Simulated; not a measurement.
Crystal: TiAu.

```
CELL_PARAMETERS angstrom
2.98648 0.00000 0.00000
-1.49324 2.58636 0.00000
0.00000 0.00000 4.55402
ATOMIC_POSITIONS crystal
Au 0.33333 0.66667 0.50000
Ti 0.00000 0.00000 0.00000
```

Measurements of this composition are mostly on another form, of space group No. 51.

Base run:

- Program: an electronic-structure code
- Functional: PBEsol
- Potentials or basis: built-in PAW
- Cutoff: 420 eV (not typed: the program's choice for these potentials)
- k mesh: 10 × 10 × 6
- Occupations: fermi-dirac, width 0.05 eV
- Spin: no spin polarisation

Its results: band gap on the k mesh none (metal or under the smearing width); pressure -7.3 GPa.

Task: The run is repeated on the same cell with these changes: spin from no spin polarisation to spin-orbit coupling, no magnetisation; potential files from those of the base run to others of the same set. What comes out?

Result: Band gap on the k mesh none (metal or under the smearing width); pressure -8.1 GPa.

Caveats: the PAW data sets come from PBE, with cores solved anew for the run's functional, which leaves a small shift of forces and pressure; spin-orbit coupling is left out, which moves the levels of the heavy elements (some runs).

Wall time of the runs with 2 atoms in the input: PBEsol band structure, 7 s; PBEsol band structure with spin-orbit coupling, 26 s. They ran on 2 threads of AMD EPYC 7R43 (Zen 3). The times give a sense of scale, and aren't a controlled comparison. The hosts were shared, and the program was a development build.
